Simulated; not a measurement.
MnSe (Fm-3m); volume scaled by 1.2.

```
Mn Se
1.0
     0.00000    2.89043    2.89043
     2.89043    0.00000    2.89043
     2.89043    2.89043    0.00000
Mn Se
1 1
Direct
  0.00000 0.00000 0.00000
  0.50000 0.50000 0.50000
```

The reference geometry is a structure as deposited in COD (the entry's cell lengths or inner coordinates differ somewhat from later room-temperature determinations); nothing is relaxed.

Settings: PBE, 11×11×11 k mesh, Fermi–Dirac smearing of 0.03 eV. AE-PAW is all-electron PAW on datasets made for the crystal. Site moments are integrated in spheres about the atoms. Start moments (μB): Mn1 4.

The self-consistent cycle went as follows.

| iteration | Harris–Foulkes energy less the last (meV) | density residual (eV) | M (μB) | ∫|m| (μB) |
| --- | --- | --- | --- | --- |
| 1 | 4.302 | 1.5e-02 | 4.9920 | 4.9920 |
| 2 | 9.869 | 1.6e-02 | 4.9942 | 4.9942 |
| 3 | 1.017 | 8.9e-04 | 4.9912 | 4.9912 |
| 4 | 0.251 | 1.4e-04 | 4.9908 | 4.9908 |
| 5 | -0.090 | 1.8e-05 | 4.9906 | 4.9906 |
| 6 | 0.015 | 2.5e-06 | 4.9907 | 4.9907 |
| 7 | 0.001 | 4.9e-07 | 4.9907 | 4.9907 |
| 8 | 0.000 | 4.0e-08 | 4.9907 | 4.9907 |
| 9 | 0.000 | 2.9e-09 | 4.9907 | 4.9907 |

Site moments (μB): Mn1 4.55, Se2 0.14. Cell moment 4.99 μB.

The magnetic state is the one that this cell and start allow. It needn't be the compound's measured order, which may need a larger cell or be absent.

Run time: the run behind this (2 atoms in its input) took 14 s of wall time on one thread of Arm Neoverse V1, with a peak memory of 0.52 GiB. Command: `dft run input.yaml --threads 1 --pin off --max-ram 3072MiB --backend cpu --events-out ev --progress --plain --runs-dir out`. The host was shared, so the time is rough. The program was a development build.
